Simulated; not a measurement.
**Al2Pt: the effect of functional**

Crystal: Al2Pt.

```xyz
3
Lattice="0.0000 3.0130 3.0130 3.0130 0.0000 3.0130 3.0130 3.0130 0.0000" Properties=species:S:1:pos:R:3 pbc="T T T"
Pt    0.0000    0.0000    0.0000
Al    4.5194    4.5194    4.5194
Al    1.5065    1.5065    1.5065
```

The cell isn't the ideal one: volume scaled by 1.06.

Alike in all runs:

* Program: an electronic-structure code
* Task: single point
* Potentials or basis: all-electron LAPW, scalar-relativistic
* Cutoff: 225 eV (chosen from the basis error)
* Basis error allowed: 0.002 eV/atom
* k mesh: 8 × 8 × 8
* Occupations: fermi-dirac, width 0.05 eV
* Spin: no spin polarisation

Question: One run gave: pressure -10.4 GPa. Which functional did it use?
A. LDA
B. r2SCAN
C. PBEsol

Answer: A.

```csv
functional,pressure (GPa)
LDA,-10.4
PBEsol,-7.8
r2SCAN,-7.5
```

Runs at the PBE level aren't shown here.

Wall time of the runs with 3 atoms in the input: LDA single point, 7 s; PBEsol single point, 7.2 s; r2SCAN single point, 9.1 s. They ran on 2 threads of Arm Neoverse V1. This isn't a like-for-like benchmark. The hosts were shared with other jobs. The program was a development build.
